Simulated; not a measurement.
A 4-atom cell of CuCl started from a crystallographic database was relaxed with 5 functionals, cell and atoms free, the symmetry of the start kept (meshes: PBE 12×12×4, r2SCAN 12×12×4, PBEsol 12×12×4, LDA 12×12×4, HSE06 6×6×4). The values are computed, spin-unpolarised, and not measurements.

The r2SCAN result:
```
CELL_PARAMETERS angstrom
3.76368 0.00000 0.00000
-1.88184 3.25944 0.00000
0.00000 0.00000 6.26716
ATOMIC_POSITIONS crystal
Cu 0.33333 0.66667 0.00904
Cu 0.66667 0.33333 0.50904
Cl 0.33333 0.66667 0.37596
Cl 0.66667 0.33333 0.87596
```

Space group P6_3mc (No. 186), hexagonal; conventional cell a = 3.764 Å, c = 6.267 Å, 19.22 Å³ an atom. Around Cu lie 4 Cl at 2.30–2.33 Å; around Cl lie 4 Cu at 2.30–2.33 Å.

Q: Order the functionals by the relaxed volume, smallest first.
A. LDA
B. r2SCAN
C. PBEsol
D. HSE06
E. PBE

A: A (17.64 Å³/atom), C (18.49 Å³/atom), B (19.22 Å³/atom), E (19.95 Å³/atom), D (20.24 Å³/atom).

Q: What lattice does HSE06 give?

A: a = 3.846 Å, c = 6.323 Å; the volume differs by +5.3 % from r2SCAN's. Cu is surrounded by 4 Cl at 2.35–2.36 Å; Cl is surrounded by 4 Cu at 2.35–2.36 Å.

Q: What lattice does PBEsol give?

A: a = 3.717 Å, c = 6.182 Å; the volume differs by -3.8 % from r2SCAN's. Cu is surrounded by 4 Cl at 2.27–2.30 Å; Cl is surrounded by 4 Cu at 2.27–2.30 Å.

Q: Held at the r2SCAN cell, what mean stress do LDA and PBE find, and does its sign point to their own minimum?

A: Yes. LDA -5.12 GPa, and its relaxed volume is -8.2 % from r2SCAN's; PBE +1.98 GPa, and its relaxed volume is +3.8 % from r2SCAN's. Compression counts positive, so a positive stress asks for a larger cell.

Wall time of the runs with 4 atoms in the input: LDA single point, 15 s; PBE band structure, 23 s; PBEsol relaxation, 59 s; LDA relaxation, 60 s; PBE relaxation, 64 s; r2SCAN relaxation, 2.8 min; HSE06 relaxation, 11 min. They ran on 2 threads (processor not recorded). Launch command: `dft run input.yaml --threads 2 --pin off --max-ram 2211MiB --backend cpu --events-out ev --progress --plain --runs-dir out`. The times give a sense of scale, and aren't a controlled comparison. The program was a development build.
